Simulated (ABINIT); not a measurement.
# ZnAg (Pm-3m) in ABINIT: settings compared

Aim: see how the results for ZnAg move with the level of theory and the settings. Levels: LDA, PBEsol. Tasks: single point, relaxation of cell and atoms.

Everything below comes from runs of ABINIT 10.8.3 (patched build). Logs are shortened: lines on timing, memory, paths and dates and some standing lists are left out, and cuts for length are marked. The log counts tension as positive stress, the text compression.

## (1) Starting point

The structure is cubic, space group Pm-3m (No. 221). The conventional cell has a = 3.156 Å, b = 3.156 Å, c = 3.156 Å, α = 90.00°, β = 90.00°, γ = 90.00°. Ag (site symmetry m-3m) is surrounded by 8 Zn at 2.73 Å. Around Zn (site symmetry m-3m) lie 8 Ag at 2.73 Å.

## (2) Single point, LDA

The input, run.abi:

```
pp_dirpath "./"
pseudos "Ag.upf, Zn.upf"

acell 3.156 3.156 3.156 Angstrom
rprim
     1.0000000000     0.0000000000     0.0000000000
     0.0000000000     1.0000000000     0.0000000000
     0.0000000000     0.0000000000     1.0000000000
ntypat 2
znucl 47 30
natom 2
typat 1 2
xred
     0.0000000000     0.0000000000     0.0000000000
     0.5000000000     0.5000000000     0.5000000000

ecut 40.0

kptopt 1
ngkpt 6 6 6
nshiftk 1
shiftk 0.0 0.0 0.0

ixc 7

nband 24
occopt 3
tsmear 0.00183747

nstep 100
tolvrs 1.0e-10

iomode 3
prtwf 0
prteig 0
prtebands 0
enunit 1
prtden 1
prtvha 1
prtvclmb 1
prtpot 1
prtelf 1
```

Potentials or basis: PseudoDojo NC SR LDA v0.4.1 standard.

Launch:

```sh
abinit run.abi > log 2>&1
```

run.abo:

```text
.Version 10.8.3 of ABINIT
 Symmetries : space group Pm -3 m (#221); Bravais cP (primitive cubic)
================================================================================
 Values of the parameters that define the memory need of the present run
     intxc =       0    ionmov =       0      iscf =       7    lmnmax =       6
     lnmax =       6     mgfft =      36  mpssoang =       3    mqgrid =    3001
     natom =       2  nloc_mem =       1    nspden =       1   nspinor =       1
    nsppol =       1      nsym =      48    n1xccc =    2501    ntypat =       2
    occopt =       3   xclevel =       1
       mpw =        2578          nfft =       46656          nkpt =          20
================================================================================
================================================================================

--------------------------------------------------------------------------------
------------- Echo of variables that govern the present computation ------------
--------------------------------------------------------------------------------
 -outvars: echo values of preprocessed input variables --------
            acell      5.9639756534E+00  5.9639756534E+00  5.9639756534E+00 Bohr
              amu      1.07868200E+02  6.53900000E+01
             ecut      4.00000000E+01 Hartree
           enunit           1
              ixc           7
         kptrlatt        6    0    0      0    6    0      0    0    6
          kptrlen      3.57838539E+01
            natom           2
            nband          24
            ngfft          36      36      36
             nkpt          20
            nstep         100
             nsym          48
           ntypat           2
           occopt           3
        prtebands           0
           prteig           0
           prtelf           1
           prtpot           1
         prtvclmb           1
           prtvha           1
            prtwf           0
          spgroup         221
           tolvrs      1.00000000E-10
           tsmear      1.83747000E-03 Hartree
            typat      1  2
           xangst      0.0000000000E+00  0.0000000000E+00  0.0000000000E+00
                       1.5780000000E+00  1.5780000000E+00  1.5780000000E+00
            xcart      0.0000000000E+00  0.0000000000E+00  0.0000000000E+00
                       2.9819878267E+00  2.9819878267E+00  2.9819878267E+00
             xred      0.0000000000E+00  0.0000000000E+00  0.0000000000E+00
                       5.0000000000E-01  5.0000000000E-01  5.0000000000E-01
            znucl       47.00000   30.00000

================================================================================

 chkinp: Checking input parameters for consistency.

================================================================================
[... 99 lines left out ...]
cartesian_forces: # hartree/bohr
- [ -0.00000000E+00,  -0.00000000E+00,  -0.00000000E+00, ]
- [ -0.00000000E+00,  -0.00000000E+00,  -0.00000000E+00, ]
force_length_stats: {min:   0.00000000E+00, max:   0.00000000E+00, mean:   0.00000000E+00, }
...

 Integrated electronic density in atomic spheres:
 ------------------------------------------------
 Atom  Sphere_radius  Integrated_density
    1        2.00000         16.25984109
    2        2.00000         18.08220544
================================================================================

 ----iterations are completed or convergence reached----

 Mean square residual over all n,k,spin=   65.084E-09; max=  10.194E-06
 reduced coordinates (array xred) for    2 atoms
       0.000000000000      0.000000000000      0.000000000000
       0.500000000000      0.500000000000      0.500000000000
 rms dE/dt=  0.0000E+00; max dE/dt=  0.0000E+00; dE/dt below (all hartree)
    1       0.000000000000      0.000000000000      0.000000000000
    2       0.000000000000      0.000000000000      0.000000000000

 cartesian coordinates (angstrom) at end:
    1      0.00000000000000     0.00000000000000     0.00000000000000
    2      1.57800000000000     1.57800000000000     1.57800000000000

 cartesian forces (hartree/bohr) at end:
    1     -0.00000000000000    -0.00000000000000    -0.00000000000000
    2     -0.00000000000000    -0.00000000000000    -0.00000000000000
 frms,max,avg= 0.0000000E+00 0.0000000E+00   0.000E+00  0.000E+00  0.000E+00 h/b

 cartesian forces (eV/Angstrom) at end:
    1     -0.00000000000000    -0.00000000000000    -0.00000000000000
    2     -0.00000000000000    -0.00000000000000    -0.00000000000000
 frms,max,avg= 0.0000000E+00 0.0000000E+00   0.000E+00  0.000E+00  0.000E+00 e/A
 length scales=  5.963975653365  5.963975653365  5.963975653365 bohr
              =  3.156000000000  3.156000000000  3.156000000000 angstroms
 Fermi (or HOMO) energy (eV) =   9.59721   Average Vxc (eV)= -12.98800
 Eigenvalues (   eV  ) for nkpt=  20  k points:
 kpt#   1, nband= 24, wtk=  0.00463, kpt=  0.0000  0.0000  0.0000 (reduced coord)
-115.93739  -82.85794  -70.54489  -70.54489  -70.54489  -46.38678  -46.38678  -46.38678
   0.08800    1.68509    1.68509    2.26811    2.26811    2.26811    4.15495    4.15495
   5.30370    5.30370    5.30370   14.85889   14.85889   14.85889   19.65565   20.75831
 prteigrs : prtvol=0 or 1, do not print more k-points.

--- !EnergyTerms
iteration_state     : {dtset: 1, }
comment             : Components of total free energy in Hartree
kinetic             :  1.44835661266885E+02
hartree             :  1.03801248865992E+02
xc                  : -4.51546738989047E+01
Ewald energy        : -2.32114857607099E+02
psp_core            :  1.00163328665217E+01
local_psp           : -2.95030092660845E+02
non_local_psp       : -5.02624738088381E+01
internal            : -3.63908854976288E+02
'-kT*entropy'       : -3.36981083845359E-04
total_energy        : -3.63909191957372E+02
total_energy_eV     : -9.90247358081488E+03
band_energy         : -3.72998642287982E+01
...

 Cartesian components of stress tensor (hartree/bohr^3)
  sigma(1 1)=  2.71296889E-04  sigma(3 2)=  0.00000000E+00
  sigma(2 2)=  2.71296889E-04  sigma(3 1)=  0.00000000E+00
  sigma(3 3)=  2.71296889E-04  sigma(2 1)=  0.00000000E+00

-Cartesian components of stress tensor (GPa)         [Pressure= -7.9818E+00 GPa]
- sigma(1 1)=  7.98183004E+00  sigma(3 2)=  0.00000000E+00
- sigma(2 2)=  7.98183004E+00  sigma(3 1)=  0.00000000E+00
- sigma(3 3)=  7.98183004E+00  sigma(2 1)=  0.00000000E+00

== END DATASET(S) ==============================================================
================================================================================

 -outvars: echo values of variables after computation  --------
            acell      5.9639756534E+00  5.9639756534E+00  5.9639756534E+00 Bohr
           etotal     -3.6390919196E+02
            fcart     -0.0000000000E+00 -0.0000000000E+00 -0.0000000000E+00
                      -0.0000000000E+00 -0.0000000000E+00 -0.0000000000E+00
           strten      2.7129688868E-04  2.7129688868E-04  2.7129688868E-04
                       0.0000000000E+00  0.0000000000E+00  0.0000000000E+00
           xangst      0.0000000000E+00  0.0000000000E+00  0.0000000000E+00
                       1.5780000000E+00  1.5780000000E+00  1.5780000000E+00
             xred      0.0000000000E+00  0.0000000000E+00  0.0000000000E+00
                       5.0000000000E-01  5.0000000000E-01  5.0000000000E-01
 Calculation completed.
```

Run time: 35 s. Hardware: 1 thread of Arm Neoverse V1, shared host; peak memory 0.07 GiB.

What came out:

```yaml
Free_energy: -9902.4736 eV
Pressure: -8.0 GPa
Band_gap_on_the_k_mesh: none (metal or under the smearing width)
Valence_electrons_inside_the_program's_atomic_spheres: Ag 16.26; Zn 18.08
```

Levels at points of the mesh, in eV from the Fermi level:
```tsv
k point	band 17	band 18	band 19	band 20	band 21	band 22
(0.00, 0.00, 0.00)	-4.29	-4.29	-4.29	5.26	5.26	5.26
(0.50, 0.00, 0.00)	-5.11	-5.11	-4.43	-2.62	10.39	10.39
(0.50, 0.50, 0.00)	-4.49	-3.93	-1.62	-1.62	1.35	2.14
(0.50, 0.50, 0.50)	-3.90	-3.90	1.51	4.09	4.09	4.09
```

## (3) Relaxation of cell and atoms, PBEsol

The input, run.abi:

```
# Pseudopotentials
pp_dirpath "./"
pseudos "Ag.GGA_PBE-JTH.xml, Zn.GGA_PBE-JTH.xml"

# Structure
acell 3.156 3.156 3.156 Angstrom
rprim
     1.0000000000     0.0000000000     0.0000000000
     0.0000000000     1.0000000000     0.0000000000
     0.0000000000     0.0000000000     1.0000000000
ntypat 2
znucl 47 30
natom 2
typat 1 2
chkprim 0
chksymtnons 0
tolsym 1.0e-6
xred
            0.0            0.0            0.0
            1/2            1/2            1/2

# Plane-wave basis
ecut 22.0
pawecutdg 44.0
pawxcdev 0
pawovlp -1
ecutsm 0.5

# k points
kptopt 1
ngkpt 6 6 6
nshiftk 1
shiftk 0.0 0.0 0.0

# Exchange and correlation
ixc -116133

# Bands and occupations
nband 16
occopt 3
tsmear 0.05 eV

# SCF cycle
nstep 80
tolvrs 1.0e-10

# Output
iomode 3
prteig 0
prtebands 0
prtwf 0
prtden 0

# Relaxation
ionmov 2
optcell 2
ntime 50
tolmxf 2.0e-5
dilatmx 1.08
```

Potentials or basis: JTH PAW PBE v2.0.

Launch:

```sh
abinit run.abi > log 2>&1
```

Run time: 2 min. Hardware: 1 thread of AMD EPYC 9R45 (Zen 5), shared host; peak memory 0.12 GiB.

Results (log left out):

| Quantity | Value |
| --- | --- |
| Free energy | -2790.1494 eV |
| Relaxed volume | 15.22 Å³/atom |
| Relaxed cell | a = 3.122 Å, b = 3.122 Å, c = 3.122 Å, α = 90.00°, β = 90.00°, γ = 90.00° |
| Space group after relaxing (to 0.05 Å) | Pm-3m (No. 221) |
| Energy gained by relaxing | 5.4 meV/atom |
| Ionic steps | 5 |
| Pressure after relaxing | 0.0 GPa |
| Band gap on the k mesh | none (metal or under the smearing width) |

Step by step:
```csv
step,energy change (eV),largest force (eV/Å),pressure (GPa),volume (Å³)
1,0.0000,0.0000,-3.32,31.43
2,-0.0057,0.0000,-2.36,31.12
3,-0.0108,0.0000,0.23,30.37
4,-0.0108,0.0000,-0.01,30.43
5,-0.0108,0.0000,0.00,30.43
```

Final structure:
```xyz
2
Lattice="3.1221 0.0000 0.0000 0.0000 3.1221 0.0000 0.0000 0.0000 3.1221" Properties=species:S:1:pos:R:3 pbc="T T T"
Ag    0.0000    0.0000    0.0000
Zn    1.5610    1.5610    1.5610
```

Caveat: the PAW data sets were made with another functional, which shifts forces and pressure a little.
